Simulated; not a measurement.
**BP (F-43m): a single-point run**

The task is a single-point run on BP (F-43m). The structure is shown as the input types it.

Computed with an electronic-structure code (DFT PBEsol, scalar-relativistic, plane waves, PAW, unless a step's input says otherwise).

## (1) Starting point

Symmetry: F-43m, No. 216, cubic system. The conventional cell has a = 8.542 Å, b = 8.542 Å, c = 8.542 Å, α = 90.00°, β = 90.00°, γ = 90.00°. B (site symmetry -43m) has 4 P at 3.70 Å as nearest neighbours. P (site symmetry -43m) has 4 B at 3.70 Å as nearest neighbours.

Structure file:

```
CELL_PARAMETERS angstrom
0.00000 4.27088 4.27088
4.27088 0.00000 4.27088
4.27088 4.27088 0.00000
ATOMIC_POSITIONS crystal
B 0.00000 0.00000 0.00000
P 0.75000 0.75000 0.75000
```

## (2) The calculation

File input.yaml:

```yaml
crystal:
  lattice:
    - [0.0, 4.27088423, 4.27088423]
    - [4.27088423, 0.0, 4.27088423]
    - [4.27088423, 4.27088423, 0.0]
  atoms:
    - { symbol: B, position: [0.0, 0.0, 0.0] }
    - { symbol: P, position: [0.75, 0.75, 0.75] }
basis:
  ecutwfc: 420
  ecutrho_ratio: 4
kpoints:
  mp_grid: { grid: [12, 12, 12] }
hamiltonian:
  xc: pbesol
scf:
  occupations: { method: gaussian, width: 0.05 }
  max_iter: 60
output:
  forces: true
  stress: true
```

On the command line:

```sh
dft run input.yaml --threads 4 --pin off --max-ram 4096MiB --backend cpu --events-out ev --progress --plain --runs-dir out
```

What it wrote:

```text
Warning: RAYON_NUM_THREADS=4 ignored (pool sized by the plan → 4); use --threads N
Engine: dft, aarch64-unknown-linux-gnu
Pseudopotentials: kind: paw
Pseudopotential: B, paw, valence charge 3, recommended cutoff 420 eV (normal), B.paw
Pseudopotential: P, paw, valence charge 5, recommended cutoff 420 eV (normal), P.paw
Functional definition: PBEsol
  exchange = pbesol_x
  correlation = pbesol_c
Crystal: 2 atoms, lattice volume = 155.806 Å³
Basis set: ecut = 420 eV, 3071 PW (Γ), exchange–correlation on 90×90×90 points (8 copies of the dense FFT grid, shifted against one another)
Bands: 8, of which v1, the nominal top of the filled ones, is band 4 counted from 1 (3 counted from 0)
Symmetry: 24 space group operations
Space group: F-43m (ITA 216), of the structure as read, at distance tolerance 5.4e-5 Å
k-points: 72 of 1728 (time reversal used)
Non-local potential: B, projectors of the file, l = 0: 2, l = 1: 2, l = 2: 1
Non-local potential: P, projectors of the file, l = 0: 2, l = 1: 2, l = 2: 2
PAW form: soft (Blöchl's): semilocal exchange-correlation on the pseudo side does not see the compensation charge
PAW frozen core: B, regenerated for the run's functional, and the local potential with it (the file was generated under x = pbe(κ = 0.804, μ = 0.2195149727645171), c = pbe(β = 0.06672455060314922))
PAW frozen core: P, regenerated for the run's functional, and the local potential with it (the file was generated under x = pbe(κ = 0.804, μ = 0.2195149727645171), c = pbe(β = 0.06672455060314922))
PAW one-centre angular grid: B, 110 points (default); XC on 64 Gauss nodes
PAW one-centre angular grid: P, 110 points (default); XC on 64 Gauss nodes
Initial density: superposition of atomic densities (neutral atoms: chi_scale 0, normalization atom), corrected by the library's trained network
Initial wavefunctions: pseudopotential atomic-orbital guess
Functional: x = pbesol(κ = 0.804, μ = 0.12345679012345678), c = pbesol(β = 0.046)
SCF iter   1: F=—  HF=-882.624187 eV  |F-HF|=—  |Δ(HF+E_count)|=         —  Δρ=5.96e-3  dr2=2.19e-1  ethr=1.77e-3  ⟨swp⟩=6.5  Hψ=4726  notcnv=0
preconditioner: auto → LDOS  [metal: Δε(μ)=0.008 eV  Ē_g=4.535 eV  σ=0.050 eV  W_gap=0.09  n_scr=14 (ndim 8)  ℏωp=8.4 eV  f_vac=0.262  D(μ)=4.84/eV (n_scr^D=26)  β→1.0]
SCF iter   2: F=—  HF=-882.606100 eV  |F-HF|=—  |Δ(HF+E_count)|=   1.81e-2  Δρ=1.41e-3  dr2=1.09e-2  ethr=1.77e-3  ⟨swp⟩=1.1  Hψ=1160  notcnv=0
SCF iter   3: F=—  HF=-882.605605 eV  |F-HF|=—  |Δ(HF+E_count)|=   4.95e-4  Δρ=3.45e-4  dr2=6.01e-4  ethr=1.37e-4  ⟨swp⟩=2.5  Hψ=852  notcnv=0
SCF iter   4: F=—  HF=-882.605686 eV  |F-HF|=—  |Δ(HF+E_count)|=   8.04e-5  Δρ=6.13e-5  dr2=1.41e-5  ethr=7.52e-6  ⟨swp⟩=2.8  Hψ=882  notcnv=0
SCF iter   5: F=—  HF=-882.605704 eV  |F-HF|=—  |Δ(HF+E_count)|=   1.79e-5  Δρ=1.21e-5  dr2=5.03e-7  ethr=1.76e-7  ⟨swp⟩=2.7  Hψ=885  notcnv=0
SCF iter   6: F=-882.605704 eV  HF=-882.605704 eV  |F-HF|=5.65e-10  |Δ(HF+E_count)|=   3.31e-8  Δρ=2.24e-6  dr2=2.03e-8  ethr=1.95e-9  ⟨swp⟩=5.0  Hψ=2068  notcnv=0
SCF 1 converged in 6 iterations: F = -882.605704 eV  dr2 = 2.03e-8
SCF converged after 6 iterations
Free energy (F): -882.605704 eV
Harris-Foulkes:  -882.605704 eV  (|F-HF|=5.65e-10)
Internal energy: -882.599143 eV  (E = F + TS)
E sigma→0 (E₀):  -882.602423 eV
Entropy (-TS):   -0.006561 eV (-3.280 meV/atom)
Fermi energy:    -3.145181 eV
--- Per-component energies (eV) ---
  E_band       = -51.957073
  E_kinetic    = 89.491052
  E_local      = -224.620577  (includes V_loc(G=0)·N_el)
  E_nonlocal   = 50.915784
  E_hartree    = 61.212483
  E_xc         = -79.083710
  E_vxc        = -80.460164  (∫ρ·V_xc dr)
  E_paw        = -628.901415  (= ΣΔE_a)
  E_vpaw       = -9.707460  (= ΣTr[D̂ρ^β])
  E_aug_tail   = 0.000003  (compensation charges beyond the density's cutoff)
  E_ewald      = -151.673569
  E_core_change = 0.060807  (= ΣΔE_core)
  E_smearing   = -0.006561  (= −TS)
  E_closure    = 0.000000  (closes the sum)
  Σ components = -882.605704   (vs F -882.605704, Δ=0.00e0)
--- Forces (eV/Å), atoms counted from 1 ---
  atom   1  B      0.00000000    -0.00000000    -0.00000000
  atom   2  P     -0.00000000     0.00000000     0.00000000
  max |Σ_I F_I| component: 3.24e-17 eV/Å
--- Stress (GPa, compression-positive) ---
       -3.472727      -0.000000       0.000000
        0.000000      -3.472727       0.000000
        0.000000       0.000000      -3.472727
  P = ⅓ Tr σ = -3.4727 GPa (-34.727 kbar)
```

Run time: 2.2 s. Hardware: 4 threads of an Arm CPU, shared host; peak memory 0.52 GiB.

## (3) A second look at the input

The run converged and reported no error. That alone doesn't make the input a sound one.

Lengths in bohr were typed where ångström are read, so every distance is 1.89 times too long and the bonds are broken. The shortest distance in the input is 3.70 Å, between atoms 1 (B) and 2 (P).

The cure: divide the lengths by 1.8897.

## (4) Second run, to compare

Besides the cure, the input differs in scf.max_iter, output requests.

File input.yaml:

```yaml
crystal:
  lattice:
    - [0.0, 2.2600546357, 2.2600546357]
    - [2.2600546357, 0.0, 2.2600546357]
    - [2.2600546357, 2.2600546357, 0.0]
  atoms:
    - { symbol: B, position: [0.0, 0.0, 0.0] }
    - { symbol: P, position: [0.75, 0.75, 0.75] }
basis:
  ecutwfc: 420
  ecutrho_ratio: 4
kpoints:
  mp_grid: { grid: [12, 12, 12] }
hamiltonian:
  xc: pbesol
scf:
  occupations: { method: gaussian, width: 0.05 }
output:
  forces: true
  stress: true
  eigenvalues: true
```

On the command line:

```sh
dft run input.yaml --threads 4 --pin off --max-ram 4096MiB --backend cpu --events-out ev --progress --plain --runs-dir out
```

From the output:

```text
[...]
Basis set: ecut = 420 eV, 459 PW (Γ), exchange–correlation on 48×48×48 points (8 copies of the dense FFT grid, shifted against one another)
[...]
k-points: 72 of 1728 (time reversal used)
[...]
SCF iter   1: F=—  HF=-893.590918 eV  |F-HF|=—  |Δ(HF+E_count)|=         —  Δρ=4.62e-3  dr2=6.02e-3  ethr=1.77e-3  ⟨swp⟩=6.1  Hψ=5347  notcnv=0
preconditioner: auto → none  [insulator: Δε(μ)=1.078 eV  Ē_g=12.830 eV  σ=0.050 eV  W_gap=1.00  n_scr=0 (ndim 8)  ℏωp=21.9 eV  f_vac=0.000  D(μ)=0.00/eV (n_scr^D=0)  ε∞_Penn≈3.9]
SCF iter   2: F=—  HF=-893.589528 eV  |F-HF|=—  |Δ(HF+E_count)|=   1.39e-3  Δρ=1.66e-3  dr2=6.85e-4  ethr=7.52e-5  ⟨swp⟩=2.2  Hψ=1376  notcnv=0
[...]
SCF iter   5: F=—  HF=-893.589367 eV  |F-HF|=—  |Δ(HF+E_count)|=   1.04e-6  Δρ=3.32e-5  dr2=3.24e-7  ethr=2.57e-8  ⟨swp⟩=2.3  Hψ=834  notcnv=0
SCF iter   6: F=-893.589367 eV  HF=-893.589367 eV  |F-HF|=2.43e-8  |Δ(HF+E_count)|=   9.51e-8  Δρ=1.09e-5  dr2=3.33e-8  ethr=1.25e-9  ⟨swp⟩=5.2  Hψ=2917  notcnv=0
[...]
SCF converged after 6 iterations
Free energy (F): -893.589367 eV
[...]
E sigma→0 (E₀):  -893.589367 eV
Fermi energy:    9.941489 eV
[...]
  P = ⅓ Tr σ = 0.0025 GPa (0.025 kbar)
[...]
```

Wall time 0.74 s (4 threads of an Arm CPU, shared host); peak memory 0.28 GiB.

| run | ending | energy change | pressure (GPa) | gap (eV) | force (eV/Å) | cycles | time |
| --- | --- | --- | --- | --- | --- | --- | --- |
| first try | converged | +5.49 eV/atom | -3.5 | 0.00 | 0.00 | 6 | 2.2 s |
| second try | converged | 0 | 0.0 | 1.11 | 0.00 | 6 | 0.74 s |

## (5) Outcome

| quantity | value |
| --- | --- |
| first try | converged, 6 SCF cycles |
| fault in the input | bohr typed as ångström |
| second try | converged, 6 SCF cycles |
| energy (zero set by the potentials) | -893.5894 eV |
| pressure | 0.00 GPa |
| gap on the mesh | 1.11 eV |
| largest force | 0.000 eV/Å |

Both runs converge, but the first lies +5.49 eV/atom from the second; on mending, the pressure goes from -3.5 to 0.0 GPa, a gap of 1.11 eV opens on the mesh. Only the second answers the question as it was meant.

These are semilocal Kohn-Sham gaps, which aren't the measured quantity. Such gaps usually fall short of the measured ones.
